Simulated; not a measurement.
Method: DFT PBE, scalar-relativistic, plane waves, PAW. All cells share a 420 eV cutoff and Γ-centred k meshes spaced about 0.3 Å⁻¹ or finer (0.25 for metals, 2π included). Collinear spin where magnetic atoms keep a moment.

Relaxed structures of GaCo, with energies over the first row. Coordination counts all near atoms (those within 1.25 times the shortest distance at each site; a plus sign parts nearer from farther groups).

```
#                          form         sites  V (Å³/atom)    coordination  ΔE (meV/atom)                             moments
1  caesium chloride type, Pm-3m  Ga 1a; Co 1b         12.0  Ga 8+6, Co 8+6              0                          no moments
2                         P-6m2  Ga 1a; Co 1d         12.6  Ga 6+6, Co 6+6            116  ferromagnetic moments up to 0.8 μB
```

A further structure, relaxed alike (ferromagnetic moments up to 0.8 μB):

```
CELL_PARAMETERS angstrom
3.72581 0.00000 0.00000
-1.86290 3.22664 0.00000
0.00000 0.00000 4.83588
ATOMIC_POSITIONS crystal
Ga 0.33333 0.66667 0.25000
Ga 0.66667 0.33333 0.75000
Co 0.00000 0.00000 0.00000
Co 0.00000 0.00000 0.50000
```

Q: Where does it fall in the ranking, and at what energy?

A: It is the highest, 313 meV/atom above row 1, with space group P6_3/mmc (No. 194) and 14.5 Å³/atom; it is of the nickel arsenide type. Counting all near atoms, this cell has Ga 6, Co 8 and row 1 has Ga 8+6, Co 8+6. Ga has 6 Co at 2.47 Å; around Co lie 2 Co at 2.42 Å and 6 Ga at 2.47 Å.

The magnetic state reached may not be the lowest. Trial moments fell under 0.15 μB along the way in Pm-3m; another start might hold them. Cells relaxed within their symmetry can be saddle points. Row 1 has the structure into which a cell as deposited in COD relaxes. Some structure types and database cells were kept out of the candidates from the start, so a known form may be missing.

Time and hardware: 6 of the runs behind this (PBE cell relaxation; inputs of 2 to 4 atoms) needed 12 s to 3 min of wall time each (median 54 s), on one thread of Arm Neoverse V1. Launch command: `dft run input.yaml --threads 1 --pin off --max-ram 2560MiB --backend cpu --events-out ev --progress --plain --runs-dir out`. The hosts were shared, so the times are rough. The program was a development build.
